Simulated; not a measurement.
The cell comes from COD entry 9008773, which wasn't checked; take it as a given geometry.

An input for YbSb and the output that it gave: DFT, PBE, all-electron LAPW, scalar-relativistic.

```yaml
crystal:
  lattice:
    - [0.0, 2.961, 2.961]
    - [2.961, 0.0, 2.961]
    - [2.961, 2.961, 0.0]
  atoms:
    - { symbol: Yb, position: [0.0, 0.0, 0.0] }
    - { symbol: Sb, position: [0.5, 0.5, 0.5] }
kpoints:
  mp_grid: { grid: [11, 11, 11] }
  band_path:
    path:
      - [0.0, 0.0, 0.0]
      - [0.5, 0.0, 0.5]
      - [0.625, 0.25, 0.625]
      - [0.375, 0.375, 0.75]
      - [0.0, 0.0, 0.0]
      - [0.5, 0.5, 0.5]
      - [0.5, 0.25, 0.75]
      - [0.5, 0.0, 0.5]
    npoints: 8
scf:
  occupations: { method: fermi_dirac, width: 0.05 }
hamiltonian:
  xc: pbe
  pseudopotentials: { kind: all_electron, lapw: { basis_error: 0.0005 } }
output:
  forces: true
  stress: true
  eigenvalues: true
  populations: true
  dos: { projected: true, de: 0.2, e_range: [-14, 8] }
```

The log:

```
Yb: projections on atomic orbitals take those of the free atom 1s2 2s2 2p6 3s2 3p6 3d10 4s2 4p6 4d10 4f14 5s2 5p6 5d0 6s2, of charge +0.00 (hamiltonian.pseudopotentials.projection_atoms)
Sb: projections on atomic orbitals take those of the free atom 1s2 2s2 2p6 3s2 3p6 3d10 4s2 4p6 4d10 5s2 5p3, of charge +0.00 (hamiltonian.pseudopotentials.projection_atoms)
LAPW: plane waves up to 8.574 Å⁻¹, error target 5.0e-4 eV per atom; small_component_spin mean_spin; Sb in spheres of 1.387 Å, 23 of its electrons in bands, Dirac shells []; Yb in spheres of 1.574 Å, 34 of its electrons in bands, Dirac shells []
Engine: dft
Pseudopotentials: kind: all_electron
Pseudopotential: Yb, LAPW, valence charge 34, Koelling and Harmon's equation, gaussian nucleus
Pseudopotential: Sb, LAPW, valence charge 23, Koelling and Harmon's equation, gaussian nucleus
Functional definition: PBE
  parameter kappa = 0.804
  parameter beta = 0.06672455060314922
  exchange = pbe_x(kappa = kappa, mu = beta*pi^2/3)
  correlation = pbe_c(beta = beta)
Crystal: 2 atoms, lattice volume = 51.921 Å³
Basis set: ecut = 280.0957878468694 eV, 537 PW (Γ), exchange–correlation at level 2
Bands: 35, of which v1, the nominal top of the filled ones, is band 29 counted from 1 (28 counted from 0)
Symmetry: 48 space group operations
Space group: Fm-3m (ITA 225), of the structure as read, at distance tolerance 3.7e-5 Å
k-points: 56 of 1331
Non-local potential: Yb, projectors of the file, none
Non-local potential: Sb, projectors of the file, none
Initial density: superposition of atomic densities (chi_scale 0.1, normalization cell)
Initial wavefunctions: plane waves of lowest kinetic energy (no species holds an atomic orbital)
Functional: x = pbe(κ = 0.804, μ = 0.2195149727645171), c = pbe(β = 0.06672455060314922)
iter 1 solved again at ethr=1.02e-2 eV; its pass at ethr=1.00e-1 eV (dr2=5.80e0 eV) is discarded
SCF iter   1: F=—  HF=-558917.052242 eV  |F-HF|=—  |Δ(HF+E_count)|=         —  Δρ=7.38e-2  dr2=5.81e0  ethr=1.02e-2  ⟨swp⟩=2.0  Hψ=12490  notcnv=0
preconditioner: auto → Kerker (q_TF=auto, 2.771 Å⁻¹)  [metal: Δε(μ)=0.012 eV  Ē_g=10.014 eV  σ=0.050 eV  W_gap=0.06  n_scr=14 (ndim 8)  ℏωp=26.8 eV  f_vac=0.000  D(μ)=19.39/eV (n_scr^D=530)]
SCF iter   2: F=—  HF=-558963.267570 eV  |F-HF|=—  |Δ(HF+E_count)|=    4.62e1  Δρ=6.27e-2  dr2=3.90e0  ethr=1.02e-2  ⟨swp⟩=3.0  Hψ=6163  notcnv=0
SCF iter   3: F=—  HF=-558929.856313 eV  |F-HF|=—  |Δ(HF+E_count)|=    3.34e1  Δρ=3.48e-2  dr2=1.12e0  ethr=6.84e-3  ⟨swp⟩=2.2  Hψ=5582  notcnv=0
SCF iter   4: F=—  HF=-558913.036203 eV  |F-HF|=—  |Δ(HF+E_count)|=    1.68e1  Δρ=1.75e-2  dr2=3.65e-1  ethr=1.96e-3  ⟨swp⟩=3.0  Hψ=6742  notcnv=0
SCF iter   5: F=—  HF=-558913.186037 eV  |F-HF|=—  |Δ(HF+E_count)|=         —  Δρ=1.36e-2  dr2=1.59e-1  ethr=6.39e-4  ⟨swp⟩=2.0  Hψ=5712  notcnv=0
the basis was enlarged: its passes take 1.2 MiB over the memory plan, 1 of 1 planned eigensolver slots
SCF iter   6: F=—  HF=-558912.824936 eV  |F-HF|=—  |Δ(HF+E_count)|=   3.61e-1  Δρ=1.03e-2  dr2=1.27e-1  ethr=2.79e-4  ⟨swp⟩=2.0  Hψ=6041  notcnv=0
SCF iter   7: F=—  HF=-558913.032808 eV  |F-HF|=—  |Δ(HF+E_count)|=   2.08e-1  Δρ=1.92e-2  dr2=4.26e-1  ethr=2.23e-4  ⟨swp⟩=2.0  Hψ=5585  notcnv=0  recentre
SCF iter   8: F=—  HF=-558912.847552 eV  |F-HF|=—  |Δ(HF+E_count)|=   1.85e-1  Δρ=8.18e-3  dr2=7.69e-2  ethr=2.23e-4  ⟨swp⟩=2.0  Hψ=5653  notcnv=0
iter 9 solved again at ethr=6.57e-6 eV; its pass at ethr=1.35e-4 eV (dr2=3.74e-3 eV) is discarded
SCF iter   9: F=—  HF=-558912.800848 eV  |F-HF|=—  |Δ(HF+E_count)|=   4.67e-2  Δρ=1.90e-3  dr2=3.74e-3  ethr=6.57e-6  ⟨swp⟩=2.0  Hψ=9336  notcnv=0
SCF iter  10: F=—  HF=-558912.795553 eV  |F-HF|=—  |Δ(HF+E_count)|=   5.30e-3  Δρ=8.95e-4  dr2=8.05e-4  ethr=6.57e-6  ⟨swp⟩=2.0  Hψ=5696  notcnv=0
SCF iter  11: F=—  HF=-558912.795236 eV  |F-HF|=—  |Δ(HF+E_count)|=   3.17e-4  Δρ=4.14e-4  dr2=1.69e-4  ethr=1.41e-6  ⟨swp⟩=2.0  Hψ=5693  notcnv=0
SCF iter  12: F=—  HF=-558912.795123 eV  |F-HF|=—  |Δ(HF+E_count)|=   1.13e-4  Δρ=8.68e-5  dr2=6.85e-6  ethr=2.97e-7  ⟨swp⟩=2.0  Hψ=5693  notcnv=0
SCF iter  13: F=—  HF=-558912.795129 eV  |F-HF|=—  |Δ(HF+E_count)|=   6.30e-6  Δρ=1.00e-4  dr2=1.16e-5  ethr=1.20e-8  ⟨swp⟩=2.9  Hψ=5762  notcnv=0
SCF iter  14: F=—  HF=-558912.795124 eV  |F-HF|=—  |Δ(HF+E_count)|=   5.23e-6  Δρ=2.87e-5  dr2=1.02e-6  ethr=1.20e-8  ⟨swp⟩=2.0  Hψ=5694  notcnv=0
SCF iter  15: F=-558912.795123 eV  HF=-558912.795123 eV  |F-HF|=1.72e-8  |Δ(HF+E_count)|=   5.42e-7  Δρ=7.86e-6  dr2=5.04e-8  ethr=1.78e-9  ⟨swp⟩=2.0  Hψ=5694  notcnv=0
SCF 1 converged in 15 iterations: F = -558912.795123 eV  dr2 = 5.04e-8
NSCF: frozen V_eff on 57 k-points
SCF converged after 15 iterations
Free energy (F): -558912.795123 eV
Harris-Foulkes:  -558912.795123 eV  (|F-HF|=1.72e-8)
Internal energy: -558912.766669 eV  (E = F + TS)
E sigma→0 (E₀):  -558912.780896 eV
Entropy (-TS):   -0.028454 eV (-14.227 meV/atom)
Fermi energy:    15.027467 eV
--- Per-component energies (eV) ---
  E_band       = -2309.495201
  E_kinetic    = 608890.693195
  E_xc         = -12648.486740
  E_electrostatic = -1155154.973124  (all electrons and nuclei)
  E_smearing   = -0.028454  (= −TS)
  E_closure    = 0.000000  (closes the sum)
  E_atoms      = -558905.508691  (free atoms, spherical and without spin; not in F)
  Σ components = -558912.795123   (vs F -558912.795123, Δ=0.00e0)
  Basis errors (estimates in eV, not in F): energy 1.1e-4 per atom: plane waves 8.7e-5 (4.8e-5 summed), levels above the bands 5.6e-69, relativity 3.2e-8, radial functions 1.8e-5, core shells 5.6e-7; eigenvalues (radial functions only) 5.8e-7; not estimated: angular momenta, meshes, grids; target (lapw.basis_error) 5.0e-4; muffin-tin radii Sb 1.387 Å, Yb 1.574 Å
--- Forces (eV/Å), atoms counted from 1 ---
  atom   1  Yb     0.00000000     0.00000000    -0.00000000
  atom   2  Sb    -0.00000000    -0.00000000     0.00000000
  max |Σ_I F_I| component: 9.73e-30 eV/Å
--- Stress (GPa, compression-positive) ---
        9.331285      -0.000000      -0.000000
       -0.000000       9.331285       0.000000
       -0.000000       0.000000       9.331285
  P = ⅓ Tr σ = 9.3313 GPa (93.313 kbar)
--- Band table (eV; the first three rows and the last of 56) ---
  k-point 0: bands = ["-160.4275", "-160.4275", "-160.3643", "-160.3643", "-160.3643", "-127.8442", "-80.8155", "-80.8155", "-80.8155", "-36.0883", "-12.6851", "-12.6851", "-12.6447", "-12.6447", "-12.6447", "-8.3383", "-8.3383", "-8.3383", "5.0268", "14.3885", "14.3885", "14.3885", "14.6528", "14.6889", "14.6889", "14.6889", "16.9674", "16.9674", "16.9674", "17.5446", "17.5446", "17.5446", "18.5595", "18.5595", "20.3952"]
  k-point 1: bands = ["-160.4275", "-160.4275", "-160.3643", "-160.3643", "-160.3643", "-127.8442", "-80.8155", "-80.8155", "-80.8155", "-36.0881", "-12.6864", "-12.6864", "-12.6447", "-12.6443", "-12.6443", "-8.3493", "-8.3365", "-8.3365", "5.1369", "14.3151", "14.3818", "14.3818", "14.6541", "14.6835", "14.6835", "14.6891", "15.9953", "16.3819", "16.3819", "17.7759", "17.7759", "17.9560", "19.2025", "19.2025", "21.0466"]
  k-point 2: bands = ["-160.4275", "-160.4275", "-160.3643", "-160.3643", "-160.3643", "-127.8442", "-80.8155", "-80.8155", "-80.8155", "-36.0874", "-12.6902", "-12.6902", "-12.6447", "-12.6433", "-12.6433", "-8.3785", "-8.3315", "-8.3315", "5.4543", "13.8408", "14.3558", "14.3558", "14.6558", "14.6703", "14.6703", "14.6897", "15.0080", "15.6129", "15.6129", "18.1336", "18.1585", "18.1585", "20.4355", "20.4355", "22.3449"]
  k-point 55: bands = ["-160.4275", "-160.4275", "-160.3643", "-160.3643", "-160.3643", "-127.8442", "-80.8155", "-80.8155", "-80.8155", "-36.0844", "-12.6945", "-12.6835", "-12.6428", "-12.6410", "-12.6352", "-8.4183", "-8.4124", "-8.3609", "6.8894", "12.7247", "12.9615", "13.5048", "14.6131", "14.6158", "14.6418", "14.6444", "14.6518", "14.7188", "14.7751", "18.4768", "19.3934", "19.5302", "21.1957", "21.7250", "24.0743"]
--- Löwdin populations: 2 sites ---
  site symbol       q [e]
     0     Yb     70.1939
     1     Sb     50.7708
  spilling = 0.000291 (of n_electrons = 121.000000)
```

Semilocal functionals without a Hubbard term describe localised f shells poorly; where the shell is localised, the real material differs.

The run behind this (2 atoms in its input) took 48 s of wall time on one thread (processor not recorded). The program was a development build.
